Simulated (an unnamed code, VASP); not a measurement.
**GaAs in VASP and in the unnamed code**

Contents of INCAR:

```
SYSTEM = GaAs
PREC     = Accurate       ! precision mode
ENCUT    = 520            ! plane-wave cutoff, eV
EDIFF    = 1E-7           ! SCF threshold, eV
ISMEAR   = 0              ! smearing method
SIGMA    = 0.011          ! smearing width, eV
LREAL    = .FALSE.        ! projectors in reciprocal space
LASPH    = .TRUE.         ! aspherical terms in the spheres
NELM     = 60             ! most SCF steps
ALGO     = Fast           ! electronic algorithm
ISIF     = 2              ! what is computed and relaxed
LWAVE    = .FALSE.        ! write WAVECAR
LCHARG   = .FALSE.        ! write CHGCAR
GGA      = PE             ! functional
NBANDS   = 26             ! bands
```

The input KPOINTS:

```
regular mesh
0
G
  8 8 4
  0 0 0
```

Contents of POSCAR:

```
GaAs
1.0
    3.9935904432      0.0000000000      0.0000000000
   -1.9967952216      3.4585507761      0.0000000000
    0.0000000000      0.0000000000      6.5861091900
As Ga
2 2
Direct
    0.6666666667      0.3333333333      0.8740159000
    0.3333333333      0.6666666667      0.3740159000
    0.6666666667      0.3333333333      0.4999841000
    0.3333333333      0.6666666667      0.9999841000
```

File input.yaml:

```yaml
crystal:
  lattice:
    - [3.9935904432, 0.0, 0.0]
    - [-1.9967952216, 3.4585507761, 0.0]
    - [0.0, 0.0, 6.58610919]
  atoms:
    - { symbol: As, position: [0.6666666667, 0.3333333333, 0.8740159] }
    - { symbol: As, position: [0.3333333333, 0.6666666667, 0.3740159] }
    - { symbol: Ga, position: [0.6666666667, 0.3333333333, 0.4999841] }
    - { symbol: Ga, position: [0.3333333333, 0.6666666667, 0.9999841] }
hamiltonian:
  xc: pbe
  pseudopotentials: { kind: paw }
kpoints:
  mp_grid: { grid: [8, 8, 4] }
scf:
  occupations: { method: gaussian, width: 0.011 }
output:
  forces: true
  stress: true
  eigenvalues: true
  write_density: true
  write_potential: true
  elf: true
  volumetric_format: npy
```

Measurements of this composition are mostly on another form, of space group No. 216.

Alike in both runs: task single point; functional PBE; k mesh 8 × 8 × 4; occupations gaussian, width 0.011 eV; no spin polarisation.

|  | VASP | unnamed code |
| --- | --- | --- |
| version | VASP 6.6.1 | unnamed code |
| potentials or method | VASP PAW PBE potentials, release 64 (As, Ga_d) | unnamed-code PAW |
| plane-wave cutoff (eV) | 520 | 420 |
| valence electrons in the cell | 36 | 56 |

VASP gave:

| Property | Result |
| --- | --- |
| gap on the k mesh at the Fermi level (eV) | 0.47 |
| least direct gap on the mesh (eV) | 0.47 |
| pressure (GPa) | 3.0 |
| largest component of the traceless stress (GPa) | 0.07 |
| rms of the force components (eV/Å) | 0.009 |

Task: Estimate the unnamed code's values.

Result: gap on the k mesh at the Fermi level (eV): 0.47; least direct gap on the mesh (eV): 0.47; pressure (GPa): 2.7; largest component of the traceless stress (GPa): 0.08; rms of the force components (eV/Å): 0.008.

Atom by atom the forces differ by 0.000 eV/Å (rms over components). The two sets of potentials don't hold the same shells in valence.

A k mesh can miss the band edges.

How long it took:

|  | VASP | unnamed code |
| --- | --- | --- |
| wall time | not given | 10 s |
| run on | 1 core | 2 threads |
| processor | AMD EPYC 9R45 (Zen 5) | Intel Xeon at 2.5 GHz (Skylake/Cascade Lake) |
| launch command | `mpirun -np 1 vasp_std > vasp.out` | `dft run input.yaml --threads 2 --pin off --max-ram 5632MiB --backend cpu --events-out ev --progress --plain --runs-dir out` |

Each run was timed once on a shared host, so it is rough. A run may also have computed things that aren't shown. The unnamed code was a development build.
